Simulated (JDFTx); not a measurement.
The system is ScS.

```
Sc S
1.0
     0.00000    2.58300    2.58300
     2.58300    0.00000    2.58300
     2.58300    2.58300    0.00000
Sc S
1 1
Cartesian
  2.5830 2.5830 2.5830
  0.0000 0.0000 0.0000
```

Base run:

* Program: JDFTx 1.7.0 (patched build)
* Functional: PBE
* Potentials or basis: PseudoDojo-SR-PBE-0.5-standard with smoothed tails
* Cutoff: 1061 eV
* Density cutoff: 8490 eV
* k mesh: 9 × 9 × 9
* Occupations: fermi-dirac, width 0.05 eV
* Spin: no spin polarisation

Its results: band gap on the k mesh none (metal or under the smearing width); pressure 3.1 GPa.

**Question.** After a change of settings the same cell gave: band gap on the k mesh none (metal or under the smearing width); pressure 5.7 GPa. Which change was it?
A. occupations from fermi-dirac, width 0.05 eV to gaussian, width 0.011 eV
B. functional from PBE to RPBE
C. functional from PBE to LDA; potentials or basis from PseudoDojo-SR-PBE-0.5-standard with smoothed tails to PseudoDojo-SR-LDA-0.4.1-standard with smoothed tails

**Answer.** B.

RPBE binds less tightly than PBE, so the same cell stands under more pressure.

Caveats: the potentials were made for another functional, which shifts forces and pressure (some runs).

Timing: 7 timed runs behind this (inputs of 2 atoms) took 25 to 84 s of wall time each (median 82 s), on one thread of Arm Neoverse V1 or Arm Neoverse V2. Of these: PBE single point (2 runs), 64 to 82 s each; RPBE single point, 83 s; LDA single point, 83 s. Each time covers all that its run computed. The hosts were shared, so the times are rough.
